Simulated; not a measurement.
# Ta2Se: the effect of Hubbard term

Crystal: Ta2Se.

```
CELL_PARAMETERS angstrom
3.37500 0.00000 0.00000
0.00000 3.37500 0.00000
0.00000 0.00000 9.83200
ATOMIC_POSITIONS crystal
Ta 0.00000 0.50000 0.92240
Ta 0.50000 0.00000 0.07760
Ta 0.00000 0.50000 0.24470
Ta 0.50000 0.00000 0.75530
Se 0.00000 0.50000 0.63350
Se 0.50000 0.00000 0.36650
```

Alike in all runs:

| Item | Value |
| --- | --- |
| Program | unnamed code |
| Task | band structure |
| Functional | PBEsol |
| Potentials or basis | built-in PAW |
| Cutoff | 420 eV (not typed: the program's choice for these potentials) |
| k mesh | 8 × 8 × 3 |
| Occupations | fermi-dirac, width 0.05 eV |
| Spin | no spin polarisation |
| Path | [["G", "X", "M", "G", "Z", "R", "A", "Z"], ["X", "R"], ["M", "A"]] |
| Points for each segment of the path | 14 |
| Hubbard projectors | ortho-atomic (the default) |
| Double counting | fll (the default) |

| Hubbard term | pressure (GPa) | largest force (eV/Å) |
| --- | --- | --- |
| none | -2.9 | 0.17 |
| Ta d U = 1 eV | -2.2 | 0.13 |
| Ta d U = 2 eV | -1.5 | 0.09 |
| Ta d U = 3 eV | -0.7 | 0.11 |
| Ta d U = 4 eV | ? | ? |
| Ta d U = 5 eV | 1.7 | 0.54 |
| Ta d U = 6 eV | 3.8 | 1.01 |
| Ta d U = 8 eV | 12.3 | 1.87 |

Problem. What does the run with Hubbard term Ta d U = 4 eV give?

Solution. Pressure 0.3 GPa; largest force 0.27 eV/Å.

Worked out: A parabola through the other rows of the pressure, of slope 1.74 GPa per eV there, gives 0.2 GPa, against the run's 0.3. A parabola through the other rows of the largest force, of slope 0.213 eV/Å per eV there, gives 0.33 eV/Å, against the run's 0.27.

Caveats: the PAW data sets come from PBE, with cores solved anew for the run's functional, which leaves a small shift of forces and pressure; U without spin polarisation on a metal has little footing (some runs); forces of over 1 eV/Å show positions far from the minimum, so gaps and moduli don't describe the material at rest (some runs).

Wall times with 6 atoms in the input: PBEsol band structure, 42 s; PBEsol+U band structure (7 runs), 45 to 57 s each. They ran on 2 threads of Intel Xeon at 2.5 GHz (Skylake/Cascade Lake). Launch command: `dft run input.yaml --threads 2 --pin off --max-ram 5632MiB --backend cpu --events-out ev --progress --plain --runs-dir out`. Each time covers all that its run computed. The hosts were shared, and the program was a development build.
